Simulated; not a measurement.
All numbers below come from an electronic-structure code, DFT PBE, scalar-relativistic, plane waves, PAW. All cells share a 420 eV cutoff and Γ-centred k meshes spaced at most 0.3 Å⁻¹ (0.19 for metals, 2π included).

All energies are static (0 K, no zero-point motion). The comparison covers the computed candidates alone. For metals, differences of a few meV/atom aren't resolved. Weakly bound directions are ill-defined at this level, which has no dispersion term (HfTe2 P-3m1, HfTe2 P6_3/mmc). Spin–orbit coupling is left out. No run is spin-polarised.

(1) Which is lower for HfTe₂, the cubic Laves (C15) or the 2H molybdenite structure, and by how much?

(2) Which is lower for HfTe₂, the cubic Laves (C15) or the cadmium iodide structure, and by how much?

(3) Which is lower for HfTe₂, the cadmium iodide or the 2H molybdenite structure, and by how much?

Results:

(1) The 2H molybdenite structure, by 1493 meV/atom. It takes 33.9 Å³/atom against 27.2.

(2) The cadmium iodide structure, by 1623 meV/atom. It takes 32.8 Å³/atom against 27.2.

(3) The cadmium iodide structure, by 130 meV/atom. It takes 32.8 Å³/atom against 33.9.

Timing: 5 of the runs behind this (PBE cell relaxation; inputs of 2 to 6 atoms) took 14 s to 9.8 min of wall time each (median 3 min), on 1 to 8 threads of Arm Neoverse N1 or Intel Xeon at 2.7 GHz (where recorded). Some hosts were shared with other jobs. The program was a development build.
